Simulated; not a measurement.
## BeS with nitrogen replacing S: gradients before and after relaxing the atoms

Start: a supercell of BeS (zinc blende type, F-43m) built from a computed structure from the Materials Project (it need not be an observed phase), with all atoms left at the host's positions.

```
CELL_PARAMETERS angstrom
0.00000 7.30545 7.30545
7.30545 0.00000 7.30545
7.30545 7.30545 0.00000
ATOMIC_POSITIONS crystal
Be 0.00000 0.00000 0.00000
Be 0.00000 0.00000 0.33333
Be 0.00000 0.00000 0.66667
Be 0.00000 0.33333 0.00000
Be 0.00000 0.33333 0.33333
Be 0.00000 0.33333 0.66667
Be 0.00000 0.66667 0.00000
Be 0.00000 0.66667 0.33333
Be 0.00000 0.66667 0.66667
Be 0.33333 0.00000 0.00000
Be 0.33333 0.00000 0.33333
Be 0.33333 0.00000 0.66667
Be 0.33333 0.33333 0.00000
Be 0.33333 0.33333 0.33333
Be 0.33333 0.33333 0.66667
Be 0.33333 0.66667 0.00000
Be 0.33333 0.66667 0.33333
Be 0.33333 0.66667 0.66667
Be 0.66667 0.00000 0.00000
Be 0.66667 0.00000 0.33333
Be 0.66667 0.00000 0.66667
Be 0.66667 0.33333 0.00000
Be 0.66667 0.33333 0.33333
Be 0.66667 0.33333 0.66667
Be 0.66667 0.66667 0.00000
Be 0.66667 0.66667 0.33333
Be 0.66667 0.66667 0.66667
N 0.08333 0.08333 0.08333
S 0.08333 0.08333 0.41667
S 0.08333 0.08333 0.75000
S 0.08333 0.41667 0.08333
S 0.08333 0.41667 0.41667
S 0.08333 0.41667 0.75000
S 0.08333 0.75000 0.08333
S 0.08333 0.75000 0.41667
S 0.08333 0.75000 0.75000
S 0.41667 0.08333 0.08333
S 0.41667 0.08333 0.41667
S 0.41667 0.08333 0.75000
S 0.41667 0.41667 0.08333
S 0.41667 0.41667 0.41667
S 0.41667 0.41667 0.75000
S 0.41667 0.75000 0.08333
S 0.41667 0.75000 0.41667
S 0.41667 0.75000 0.75000
S 0.75000 0.08333 0.08333
S 0.75000 0.08333 0.41667
S 0.75000 0.08333 0.75000
S 0.75000 0.41667 0.08333
S 0.75000 0.41667 0.41667
S 0.75000 0.41667 0.75000
S 0.75000 0.75000 0.08333
S 0.75000 0.75000 0.41667
S 0.75000 0.75000 0.75000
```

Atoms are numbered from 1 in the order listed; like atoms form one site, named after its first atom.

Method: Kohn–Sham DFT, PBE, plane waves and PAW, scalar-relativistic, collinear spin, 420 eV cutoff, Γ-centred 2×2×2 k-points, Fermi–Dirac smearing 0.01 eV. Start moments as typed (μB): 1 on each N, none on the rest.

The largest force at the start is 1.7 eV/Å. Relaxing the ions at fixed cell moves them by 0.409 Å at most (atom 1, Be) and 0.114 Å rms.

```csv
site,atom,moved (Å),first shell before,first shell after,V_zz before (10²¹ V/m²),η before
Be1,1,0.409,"1 N at 2.11 Å, 3 S at 2.11 Å","1 N at 1.70 Å, 3 S at 2.23 Å",0.11,0.00
Be3,3,0.012,4 S at 2.11 Å,4 S at 2.12–2.14 Å,-0.008,0.98
Be5,5,0.023,4 S at 2.11 Å,4 S at 2.10–2.13 Å,<0.005,–
N,28,0.000,4 Be at 2.11 Å,4 Be at 1.70 Å,0.00,–
S29,29,0.047,4 Be at 2.11 Å,4 Be at 2.10–2.23 Å,0.52,0.32
S32,32,0.001,4 Be at 2.11 Å,4 Be at 2.11 Å,-0.026,0.00
S36,36,0.001,4 Be at 2.11 Å,4 Be at 2.11–2.12 Å,-0.052,0.00
S42,42,0.005,4 Be at 2.11 Å,4 Be at 2.11–2.13 Å,-0.041,0.57
```

**Question.** How do the gradients change?

**Answer.** 

| site | atom | V_zz after | η after | change of V_zz |
| --- | --- | --- | --- | --- |
| Be1 | 1 | -0.74 | 0.00 | -0.85 |
| Be3 | 3 | 0.027 | 0.23 | +0.04 |
| Be5 | 5 | 0.063 | 0.69 | +0.06 |
| N | 28 | 0.00 | – | 0.00 |
| S29 | 29 | -1.28 | 0.94 | – |
| S32 | 32 | 0.038 | 0.00 | +0.06 |
| S36 | 36 | -0.13 | 0.00 | -0.08 |
| S42 | 42 | -0.047 | 0.10 | – |

The largest change of V_zz along a kept axis is on Be1, from 0.11 to -0.74. V_zz changes sign on Be1 (same axis), S32 (same axis). On S29, S42 the largest principal value lies along another axis in the second run, so the two V_zz can't be compared directly. Other sites with |V_zz| of 0.02 or less aren't listed. The electronic state changes along with the positions (absolute moment from 1.1 to 0.0 μB), so the changes aren't those of geometry alone.

The defect repeats with the cell of 54 atoms, so it feels its images: sites between two images don't show the values beside a lone defect, and zeros or small values of η there can come from the images' arrangement. The defect cell has no gap above 0.1 eV on its mesh, so the values can hang on the smearing and the k-mesh.
Before: The neighbours have not yet relaxed around the defect (largest force 1.7 eV/Å), so a real crystal will differ.
After: The relaxation keeps the site symmetry -43m of the start, so the impurity can't leave its site; a distortion that would localise the partly filled state isn't explored. The start moments die out, and the run ends without spin.

Time and hardware: of two timed runs behind this (inputs of 54 atoms), the shorter needed 63 s of wall time and the longer 3.5 min, on one thread of Intel Xeon Platinum 8488C (Sapphire Rapids). Launch command: `dft run input.yaml --threads 1 --pin off --max-ram 3072MiB --backend cpu --events-out ev --progress --plain --runs-dir out`. The machines were shared with other jobs. The program was a development build.
